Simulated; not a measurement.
Crystal: ZrO2.

```
CELL_PARAMETERS angstrom
6.63501 -1.99278 0.00000
6.63501 1.99278 0.00000
-2.07637 0.00000 6.74435
ATOMIC_POSITIONS crystal
Zr 0.89898 0.89898 0.78825
Zr 0.80723 0.80723 0.21205
Zr 0.19277 0.19277 0.78795
Zr 0.10102 0.10102 0.21175
O 0.94100 0.94100 0.12189
O 0.35592 0.35592 0.79075
O 0.87017 0.87017 0.49545
O 0.73976 0.73976 0.85403
O 0.26024 0.26024 0.14597
O 0.12983 0.12983 0.50455
O 0.64408 0.64408 0.20925
O 0.05900 0.05900 0.87811
```

The cell comes from a database or a generator and needn't be the stable form of this composition.

| Quantity | Value |
| --- | --- |
| Program | unnamed code |
| Task | relaxation of cell and atoms |
| Functional | BLYP |
| Potentials or basis | built-in PAW |
| Cutoff | 420 eV (not typed: the program's choice for these potentials) |
| k mesh | 7 × 7 × 4 |
| Occupations | fermi-dirac, width 0.05 eV |
| Spin | no spin polarisation |

At the start: volume 14.86 Å³/atom.

Task: How do energy, volume and symmetry change on relaxing?

Result: It ends after 9 steps and the volume is 15.46 Å³/atom (+4.0 %); space group C2/m (No. 12, to 0.05 Å).

Step by step:
```tsv
step	energy change (eV)	largest force (eV/Å)	volume (Å³)
1	0.0000	0.1779	178.35
2	-0.1053	0.0610	186.91
3	-0.1213	0.0473	185.27
4	-0.1221	0.0286	185.11
5	-0.1221	0.0193	185.15
6	-0.1221	0.0031	185.14
7	-0.1565	0.0051	185.14
8	-0.1555	0.0064	185.48
9	-0.1568	0.0064	185.48
```

Final structure:
```cif
data_structure
_symmetry_space_group_name_H-M 'P 1'
_symmetry_Int_Tables_number 1
_cell_length_a 7.0108
_cell_length_b 7.0108
_cell_length_c 7.1671
_cell_angle_alpha 106.430
_cell_angle_beta 106.430
_cell_angle_gamma 33.443
_cell_volume 185.48
loop_
_atom_site_label
_atom_site_type_symbol
_atom_site_fract_x
_atom_site_fract_y
_atom_site_fract_z
_atom_site_occupancy
Zr1 Zr 0.89920 0.89920 0.78719 1
Zr2 Zr 0.80806 0.80806 0.21437 1
Zr3 Zr 0.19194 0.19194 0.78563 1
Zr4 Zr 0.10080 0.10080 0.21281 1
O1 O 0.94132 0.94132 0.12297 1
O2 O 0.35586 0.35586 0.78814 1
O3 O 0.87078 0.87078 0.49586 1
O4 O 0.73883 0.73883 0.85110 1
O5 O 0.26117 0.26117 0.14890 1
O6 O 0.12922 0.12922 0.50414 1
O7 O 0.64414 0.64414 0.21186 1
O8 O 0.05868 0.05868 0.87703 1
```

Caveat: the plane-wave basis is chosen anew once the cell has moved, so the energies of steps on either side of that aren't comparable; the pressure holds a Pulay correction of +0.7 GPa for the finite cutoff; the PAW data sets come from PBE, with cores solved anew for the run's functional, which leaves a small shift of forces and pressure.

Timing: the BLYP cell relaxation behind this (12 atoms in its input) needed 81 s of wall time on 4 threads of Arm Neoverse V2, with a peak memory of 0.92 GiB. Launch command: `dft run input.yaml --threads 4 --pin off --max-ram 11264MiB --backend cpu --events-out ev --progress --plain --runs-dir out`. The host was shared with other jobs. The program was a development build.
